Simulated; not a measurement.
**NaBi: hydrostatic pressure series**

The calculation used an electronic-structure code, DFT PBEsol, scalar-relativistic, plane waves, PAW. Run with 420 eV cutoff, 12×12×10 k-mesh, Gaussian smearing of 0.10 eV, no spin polarisation.

Starting point, cell and atoms relaxed:

```
CELL_PARAMETERS angstrom
3.36426 0.00000 0.00000
0.00000 3.36426 0.00000
0.00000 0.00000 4.89666
ATOMIC_POSITIONS crystal
Na 0.50000 0.50000 0.50000
Bi 0.00000 0.00000 0.00000
```

Cell and atoms are relaxed at each pressure within the symmetry of the start, at zero temperature, so transitions that lower the symmetry aren't seen. The k-mesh given is that at zero pressure and may differ at others. a, b and c are the lengths of the cell vectors above.

Spin–orbit coupling is left out, which can shift energies with elements as heavy as these.

```csv
P (GPa),V (Å³/atom),V/V0,a (Å),b (Å),c (Å)
-1,28.68,1.035,3.397,3.397,4.969
0,27.71,1.000,3.364,3.364,4.897
1,26.94,0.972,3.337,3.337,4.838
4,25.10,0.906,3.274,3.274,4.683
12,22.07,0.796,3.200,3.200,4.310
25,19.39,0.700,3.096,3.096,4.045
50,16.65,0.601,2.986,2.986,3.734
90,14.36,0.518,2.878,2.878,3.469
```

Task: What bulk modulus and pressure derivative fit these points?

Result: A third-order Birch–Murnaghan fit gives B0 = 32 GPa and B0' = 4.3.

Task: Which cell vector or vectors give way most up to 90 GPa?

Result: c: the changes are a -14.5 %, b -14.5 %, c -29.2 %.

Cost: 8 of the runs behind this (inputs of 2 atoms) needed 17 to 53 s of wall time each (median 41 s), on one thread of Intel Xeon 6975P-C (Granite Rapids), where recorded. Among them: PBEsol cell relaxation, 17 s. Some hosts were shared, and the program was a development build.
